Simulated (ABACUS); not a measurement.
# WN2 (P-6m2) in ABACUS: equation of state

How stiff is WN2 in PBE, and what volume does it want? The cell is scaled to several volumes.

Everything below comes from runs of ABACUS 3.10.1. Logs are shortened: lines on timing, memory, paths and dates and some standing lists are left out, and cuts for length are marked.

## Step 1: The crystal as given

The structure is hexagonal, space group P-6m2 (No. 187). The conventional cell has a = 2.916 Å, b = 2.916 Å, c = 3.901 Å, α = 90.00°, β = 90.00°, γ = 120.00°. Around W (site symmetry -6m2) lie 6 N at 2.09 Å. N (site symmetry 3m) has 1 N at 1.42 Å as nearest neighbours.

The cell comes from a database or a generator and needn't be the stable form of this composition.

## Step 2: Equation of state, PBE, 9.00 Å³/atom (volume scaled by 0.94)

Input file INPUT:

```
INPUT_PARAMETERS
suffix              WN2
calculation         scf
basis_type          pw
pseudo_dir          ./
symmetry            1
dft_functional      pbe
ecutwfc             84
pseudo_rcut         10
nspin               1
nbands              16
ks_solver           dav
smearing_method     fd
smearing_sigma      0.00367493
scf_thr             1e-08
scf_nmax            100
mixing_type         broyden
mixing_beta         0.7
cal_force           1
cal_stress          1
kpar                4
```

Input file STRU:

```
ATOMIC_SPECIES
W 183.8400 W.upf
N 14.0070 N.upf

LATTICE_CONSTANT
1.8897261246

LATTICE_VECTORS
2.8568764101 0.0000000000 0.0000000000
-1.4284382050 2.4741275465 0.0000000000
0.0000000000 0.0000000000 3.8214719205

ATOMIC_POSITIONS
Direct

W
0.0
1
0.6666666667 0.3333333333 0.5000000000 1 1 1

N
0.0
2
0.0000000000 0.0000000000 0.1817509600 1 1 1
0.0000000000 0.0000000000 0.8182490400 1 1 1
```

Input file KPT:

```
K_POINTS
0
Gamma
10 10 7 0 0 0
```

Potentials or basis: PseudoDojo NC SR 0.4.1 PBE standard, plane waves.

Started as:

```console
> OMP_NUM_THREADS=1 mpirun -np 4 abacus > log
```

running log:

```text
ABACUS v3.10.1

               Atomic-orbital Based Ab-initio Computation at UStc

 ------------------------------------------------------------------------------------

 READING GENERAL INFORMATION
                           global_out_dir = OUT.WN2/
                           global_in_card = INPUT
                               pseudo_dir = ./
                              orbital_dir =
                                    DSIZE = 4
                                    GSIZE = 1

 READING UNITCELL INFORMATION
                                    ntype = 2
                  lattice constant (Bohr) = 1.88973
              lattice constant (Angstrom) = 1

 READING ATOM TYPE 1
                               atom label = W
                      L=0, number of zeta = 1
                      L=1, number of zeta = 1
                      L=2, number of zeta = 1
             number of atom for this type = 1

 READING ATOM TYPE 2
                               atom label = N
                      L=0, number of zeta = 1
                      L=1, number of zeta = 1
                      L=2, number of zeta = 1
             number of atom for this type = 2

                        TOTAL ATOM NUMBER = 3
DIRECT COORDINATES
    atom                   x                   y                   z     mag                  vx                  vy                  vz
taud_W1            0.6666666667        0.3333333333        0.5000000000  0.0000        0.0000000000        0.0000000000        0.0000000000
taud_N1            0.0000000000        0.0000000000        0.1817509600  0.0000        0.0000000000        0.0000000000        0.0000000000
taud_N2            0.0000000000        0.0000000000        0.8182490400  0.0000        0.0000000000        0.0000000000        0.0000000000

                          Volume (Bohr^3) = 182.281
                             Volume (A^3) = 27.0112

 Lattice vectors: (Cartesian coordinate: in unit of a_0)
             +2.85688                  +0                  +0
             -1.42844            +2.47413                  +0
                   +0                  +0            +3.82147
 Reciprocal vectors: (Cartesian coordinate: in unit of 2 pi/a_0)
            +0.350033           +0.202091                  -0
                   -0           +0.404183                  -0
                   +0                  -0           +0.261679
 The esolver type has been set to : ksdft_pw

                PAO radial cut off (Bohr) = 10

 Read in pseudopotential file is W.upf
                     pseudopotential type = NC
          exchange-correlation functional = PBE
                 nonlocal core correction = 1
                        valence electrons = 14
                                     lmax = 3
                           number of zeta = 4
                     number of projectors = 8
[... 202 lines left out ...]
 projector 4 L=1
      TOTAL NUMBER OF NONLOCAL PROJECTORS = 48

 Init Non-Local PseudoPotential table :
 Init Non-Local-Pseudopotential done.

                                     npwx = 2384

 Make real space PAO into reciprocal space.
       max mesh points in Pseudopotential = 1001
     dq(describe PAO in reciprocal space) = 0.01
                                    max q = 1104

 number of pseudo atomic orbitals for W is 4
WARNING: norm of atomic wavefunction # 3 of atomic type W is 0.999981, renormalized
WARNING: norm of atomic wavefunction # 4 of atomic type W is 0.99991, renormalized

 number of pseudo atomic orbitals for N is 2
WARNING: norm of atomic wavefunction # 2 of atomic type N is 0.999999, renormalized

 -------------------------------------------
 SELF-CONSISTENT
 -------------------------------------------
                                 init_chg = atomic

 PW ALGORITHM --------------- ION=   1  ELEC=   1--------------------------------

 Density error is 0.49321707059
                          Error Threshold = 0.01
----------------------------------------------------------
     Energy           Rydberg                 eV
----------------------------------------------------------
 E_KohnSham     -193.0455726874      -2626.5197622213
 E_Harris       -193.5741265519      -2633.7111064792
 E_Fermi        1.4169502700         19.2785974543
----------------------------------------------------------
[... 75 lines left out ...]
 Density error is 3.45697628778e-09
                          Error Threshold = 2.60874589752e-10
----------------------------------------------------------
     Energy           Rydberg                 eV
----------------------------------------------------------
 E_KohnSham     -193.2479288685      -2629.2729593102
 E_KS(sigma->0) -193.2479288684      -2629.2729593093
 E_Harris       -193.2477061052      -2629.2699284596
 E_band         -4.3930016483        -59.7698537406
 E_one_elec     -19.2523699165       -261.9419308679
 E_Hartree      25.7914138836        350.9101882939
 E_xc           -45.6193766248       -620.6834613047
 E_Ewald        -154.1675962108      -2097.5577554297
 E_entropy(-TS) -0.0000000001        -0.0000000017
 E_descf        0.0000000000         0.0000000000
 E_exx          0.0000000000         0.0000000000
 E_Fermi        1.4433848317         19.6382581173
----------------------------------------------------------

 charge density convergence is achieved
 final etot is -2629.2729593 eV
 EFERMI = 19.638258117 eV

 STATE ENERGY(eV) AND OCCUPATIONS    NSPIN == 1
 1/14 kpoint (Cartesian) = 0.0000 0.0000 0.0000 (2367 pws)
       1       -55.6483     0.00285714
       2       -19.9403     0.00285714
       3       -19.6175     0.00285714
       4       -19.6175     0.00285714
       5       -2.33801     0.00285714
       6        7.04540     0.00285714
[... 8 lines left out ...]
      15        22.7596    2.21052e-30
      16        23.6291    6.19183e-38
[... 76 lines left out ...]
       3       -19.8519     0.00857143
       4       -19.7332     0.00857143
       5      -0.779999     0.00857143
       6        5.65372     0.00857143
[... 8 lines left out ...]
      15        25.0133    1.76139e-49
      16        26.9660    1.92754e-66

[... levels at 8 further k points ...]

------------------------------------------------------------------------------------------
 TOTAL-FORCE (eV/Angstrom)
------------------------------------------------------------------------------------------
                        W1         0.0000000000         0.0000000000         0.0000000000
                        N1         0.0000000000         0.0000000000        -0.2298864332
                        N2         0.0000000000         0.0000000000         0.2298864332
------------------------------------------------------------------------------------------

----------------------------------------------------------------
 TOTAL-STRESS (KBAR)
----------------------------------------------------------------
       271.2689098019        -0.0000000055         0.0000000000
        -0.0000000055       271.2689098280        -0.0000000000
         0.0000000000         0.0000000000       372.4704561716
----------------------------------------------------------------
 TOTAL-PRESSURE: 305.002759 KBAR

 --------------------------------------------
 !FINAL_ETOT_IS -2629.2729593101689716 eV
 --------------------------------------------
```

Run time: 4.9 s. Hardware: 4 MPI ranks of Intel Xeon Platinum 8488C (Sapphire Rapids), shared host; peak memory 0.36 GiB.

Results:

```yaml
Free_energy: -2629.2730 eV
Pressure: 30.5 GPa
Largest_force: 0.230 eV/Å
Band_gap_on_the_k_mesh: 1.73 eV, indirect (least direct gap 1.81 eV)
```

Caveat: spin-orbit coupling is left out, which moves the levels of the heavy elements; an odd mesh through Γ misses points on the zone boundary, where band edges often lie.

## Step 3: Equation of state, PBE, 9.20 Å³/atom (volume scaled by 0.96)

INPUT is that of step 2.

STRU, as its differences from that of step 2:

```diff
@@ -8,5 +8,5 @@
 LATTICE_VECTORS
-2.8568764101 0.0000000000 0.0000000000
--1.4284382050 2.4741275465 0.0000000000
-0.0000000000 0.0000000000 3.8214719205
+2.8769959209 0.0000000000 0.0000000000
+-1.4384979604 2.4915515540 0.0000000000
+0.0000000000 0.0000000000 3.8483845813
```

KPT is that of step 2.

Potentials or basis: PseudoDojo NC SR 0.4.1 PBE standard, plane waves.

Started as:

```console
> OMP_NUM_THREADS=1 mpirun -np 4 abacus > log
```

running log:

```text
ABACUS v3.10.1

               Atomic-orbital Based Ab-initio Computation at UStc

 ------------------------------------------------------------------------------------

 READING GENERAL INFORMATION
                           global_out_dir = OUT.WN2/
                           global_in_card = INPUT
                               pseudo_dir = ./
                              orbital_dir =
                                    DSIZE = 4
                                    GSIZE = 1

 READING UNITCELL INFORMATION
                                    ntype = 2
                  lattice constant (Bohr) = 1.88973
              lattice constant (Angstrom) = 1

 READING ATOM TYPE 1
                               atom label = W
                      L=0, number of zeta = 1
                      L=1, number of zeta = 1
                      L=2, number of zeta = 1
             number of atom for this type = 1

 READING ATOM TYPE 2
                               atom label = N
                      L=0, number of zeta = 1
                      L=1, number of zeta = 1
                      L=2, number of zeta = 1
             number of atom for this type = 2

                        TOTAL ATOM NUMBER = 3
DIRECT COORDINATES
[... 348 lines left out ...]
 E_Harris       -193.2544395607      -2629.3615418226
 E_band         -5.1251351816        -69.7310414906
 E_one_elec     -20.7387597230       -282.1653016850
 E_Hartree      26.1215820443        355.4023565771
 E_xc           -45.5480114859       -619.7124887778
 E_Ewald        -153.0894658574      -2082.8890394373
 E_entropy(-TS) -0.0000000002        -0.0000000031
 E_descf        0.0000000000         0.0000000000
 E_exx          0.0000000000         0.0000000000
 E_Fermi        1.4060861441         19.1307834380
----------------------------------------------------------

 charge density convergence is achieved
 final etot is -2629.3644733 eV
 EFERMI = 19.130783438 eV

 STATE ENERGY(eV) AND OCCUPATIONS    NSPIN == 1
 1/14 kpoint (Cartesian) = 0.0000 0.0000 0.0000 (2415 pws)
       1       -56.1684     0.00285714
       2       -20.4281     0.00285714
       3       -20.1435     0.00285714
       4       -20.1435     0.00285714
       5       -2.59347     0.00285714
       6        6.57089     0.00285714
[... 8 lines left out ...]
      15        22.2185    4.32957e-30
      16        23.0462    2.79829e-37
[... 76 lines left out ...]
       3       -20.3615     0.00857143
       4       -20.2381     0.00857143
       5       -1.09092     0.00857143
       6        5.28541     0.00857143
[... 8 lines left out ...]
      15        24.3090    9.03040e-48
      16        26.2680    8.71447e-65

[... levels at 8 further k points ...]

------------------------------------------------------------------------------------------
 TOTAL-FORCE (eV/Angstrom)
------------------------------------------------------------------------------------------
                        W1         0.0000000000         0.0000000000         0.0000000000
                        N1         0.0000000000         0.0000000000        -0.1300215048
                        N2         0.0000000000         0.0000000000         0.1300215048
------------------------------------------------------------------------------------------

----------------------------------------------------------------
 TOTAL-STRESS (KBAR)
----------------------------------------------------------------
       182.2528185878        -0.0000000037        -0.0000000000
        -0.0000000037       182.2528186000         0.0000000000
        -0.0000000000         0.0000000000       253.7305283841
----------------------------------------------------------------
 TOTAL-PRESSURE: 206.078722 KBAR

 --------------------------------------------
 !FINAL_ETOT_IS -2629.3644733261830879 eV
 --------------------------------------------
```

stdout:

```text
ABACUS v3.10.1

               Atomic-orbital Based Ab-initio Computation at UStc

%%%%%%%%%%%%%%%%%%%%%%%%%%%%%%%%%%%%%%%%%%%%%%%%%%%%%%%%%%%%%%%%%%%%%%%%%%%%%%%%%%%%%%%%%%%%%%%%%%%%%%%%%
 Warning: the number of valence electrons in pseudopotential > 6 for W: [Xe] 4f14 5d4 6s2
[... 34 lines left out ...]
 TOTAL-STRESS (KBAR)
----------------------------------------------------------------
       182.2528185878        -0.0000000037        -0.0000000000
        -0.0000000037       182.2528186000         0.0000000000
        -0.0000000000         0.0000000000       253.7305283841
----------------------------------------------------------------
 TOTAL-PRESSURE: 206.078722 KBAR
```

Wall time 4.8 s (4 MPI ranks of Intel Xeon Platinum 8488C (Sapphire Rapids), shared host); peak memory 0.36 GiB.

What came out:

| Quantity | Value |
| --- | --- |
| Free energy | -2629.3645 eV |
| Pressure | 20.6 GPa |
| Largest force | 0.130 eV/Å |
| Band gap on the k mesh | 1.70 eV, indirect (least direct gap 1.73 eV) |

Caveat: spin-orbit coupling is left out, which moves the levels of the heavy elements; an odd mesh through Γ misses points on the zone boundary, where band edges often lie.

## Step 4: Equation of state, PBE, 9.39 Å³/atom (volume scaled by 0.98)

INPUT is that of step 3.

STRU, as its differences from that of step 3:

```diff
@@ -8,5 +8,5 @@
 LATTICE_VECTORS
-2.8769959209 0.0000000000 0.0000000000
--1.4384979604 2.4915515540 0.0000000000
-0.0000000000 0.0000000000 3.8483845813
+2.8968378991 0.0000000000 0.0000000000
+-1.4484189495 2.5087352112 0.0000000000
+0.0000000000 0.0000000000 3.8749260033
```

KPT is that of step 3.

Started as:

```console
> OMP_NUM_THREADS=1 mpirun -np 4 abacus > log
```

Run time: 4.8 s. Hardware: 4 MPI ranks of Intel Xeon Platinum 8488C (Sapphire Rapids), shared host; peak memory 0.36 GiB.

Results (log left out):

| Item | Value |
| --- | --- |
| Free energy | -2629.4223 eV |
| Pressure | 11.7 GPa |
| Largest force | 0.038 eV/Å |
| Band gap on the k mesh | 1.66 eV, direct |

Caveat: spin-orbit coupling is left out, which moves the levels of the heavy elements; an odd mesh through Γ misses points on the zone boundary, where band edges often lie.

## Step 5: Equation of state, PBE, 9.58 Å³/atom

INPUT is that of step 4.

STRU, as its differences from that of step 4:

```diff
@@ -8,5 +8,5 @@
 LATTICE_VECTORS
-2.8968378991 0.0000000000 0.0000000000
--1.4484189495 2.5087352112 0.0000000000
-0.0000000000 0.0000000000 3.8749260033
+2.9164117219 0.0000000000 0.0000000000
+-1.4582058609 2.5256866390 0.0000000000
+0.0000000000 0.0000000000 3.9011087300
```

KPT is that of step 4.

Started as:

```console
> OMP_NUM_THREADS=1 mpirun -np 4 abacus > log
```

Run time: 9.8 s. Hardware: 4 MPI ranks of Intel Xeon Platinum 8488C (Sapphire Rapids), shared host; peak memory 0.36 GiB.

The run converged. Its results:

| Property | Result |
| --- | --- |
| Free energy | -2629.4499 eV |
| Pressure | 3.7 GPa |
| Largest force | 0.047 eV/Å |
| Band gap on the k mesh | 1.58 eV, direct |

Caveat: spin-orbit coupling is left out, which moves the levels of the heavy elements; an odd mesh through Γ misses points on the zone boundary, where band edges often lie.

## Step 6: Equation of state, PBE, 9.77 Å³/atom (volume scaled by 1.02)

INPUT is that of step 5.

STRU, as its differences from that of step 5:

```diff
@@ -8,5 +8,5 @@
 LATTICE_VECTORS
-2.9164117219 0.0000000000 0.0000000000
--1.4582058609 2.5256866390 0.0000000000
-0.0000000000 0.0000000000 3.9011087300
+2.9357262697 0.0000000000 0.0000000000
+-1.4678631348 2.5424135280 0.0000000000
+0.0000000000 0.0000000000 3.9269446401
```

KPT is that of step 5.

Potentials or basis: PseudoDojo NC SR 0.4.1 PBE standard, plane waves.

Started as:

```console
> OMP_NUM_THREADS=1 mpirun -np 4 abacus > log
```

It took 9.7 s on 4 MPI ranks of Intel Xeon Platinum 8488C (Sapphire Rapids), shared host; peak memory 0.36 GiB.

Results (log left out):

| Item | Value |
| --- | --- |
| Free energy | -2629.4503 eV |
| Pressure | -3.4 GPa |
| Largest force | 0.126 eV/Å |
| Band gap on the k mesh | 1.51 eV, direct |

Caveat: spin-orbit coupling is left out, which moves the levels of the heavy elements; an odd mesh through Γ misses points on the zone boundary, where band edges often lie.

## Step 7: Equation of state, PBE, 9.96 Å³/atom (volume scaled by 1.04)

INPUT is that of step 6.

STRU, as its differences from that of step 6:

```diff
@@ -8,5 +8,5 @@
 LATTICE_VECTORS
-2.9357262697 0.0000000000 0.0000000000
--1.4678631348 2.5424135280 0.0000000000
-0.0000000000 0.0000000000 3.9269446401
+2.9547899615 0.0000000000 0.0000000000
+-1.4773949807 2.5589231694 0.0000000000
+0.0000000000 0.0000000000 3.9524449951
```

KPT is that of step 6.

Started as:

```console
> OMP_NUM_THREADS=1 mpirun -np 4 abacus > log
```

Wall time 9.8 s (4 MPI ranks of Intel Xeon Platinum 8488C (Sapphire Rapids), shared host); peak memory 0.36 GiB.

It converged, with:

* Free energy: -2629.4263 eV
* Pressure: -9.9 GPa
* Largest force: 0.198 eV/Å
* Band gap on the k mesh: 1.44 eV, direct

Caveat: spin-orbit coupling is left out, which moves the levels of the heavy elements; an odd mesh through Γ misses points on the zone boundary, where band edges often lie.

## Step 8: Equation of state, PBE, 10.15 Å³/atom (volume scaled by 1.06)

INPUT is that of step 7.

STRU, as its differences from that of step 7:

```diff
@@ -8,5 +8,5 @@
 LATTICE_VECTORS
-2.9547899615 0.0000000000 0.0000000000
--1.4773949807 2.5589231694 0.0000000000
-0.0000000000 0.0000000000 3.9524449951
+2.9736107871 0.0000000000 0.0000000000
+-1.4868053935 2.5752224825 0.0000000000
+0.0000000000 0.0000000000 3.9776204828
```

KPT is that of step 7.

Started as:

```console
> OMP_NUM_THREADS=1 mpirun -np 4 abacus > log
```

Wall time 9.8 s (4 MPI ranks of Intel Xeon Platinum 8488C (Sapphire Rapids), shared host); peak memory 0.36 GiB.

Results (log left out):

```yaml
Free_energy: -2629.3804 eV
Pressure: -15.7 GPa
Largest_force: 0.265 eV/Å
Band_gap_on_the_k_mesh: 1.37 eV, direct
```

Caveat: spin-orbit coupling is left out, which moves the levels of the heavy elements; an odd mesh through Γ misses points on the zone boundary, where band edges often lie.

## Step 9: Equation of state, PBE

Potentials or basis: PseudoDojo NC SR 0.4.1 PBE standard, plane waves.

This step only gathers the single runs of the series.

Results:

| Item | Value |
| --- | --- |
| Equilibrium volume | 9.68 Å³/atom |
| Bulk modulus at fixed shape and positions | 362 GPa |
| Pressure derivative of the bulk modulus | 4.4 |

Energy against volume, from the lowest point:
```tsv
volume (Å³/atom)	energy (meV/atom)
9.004	59.13
9.195	28.62
9.387	9.34
9.578	0.14
9.770	0.00
9.962	8.00
10.153	23.30
```

Caveat: the cell was scaled at fixed shape and fractional positions, which overstates the stiffness of a crystal with free parameters, most of all of layers and chains. The run has no spin-orbit coupling, so splittings on W are missing.
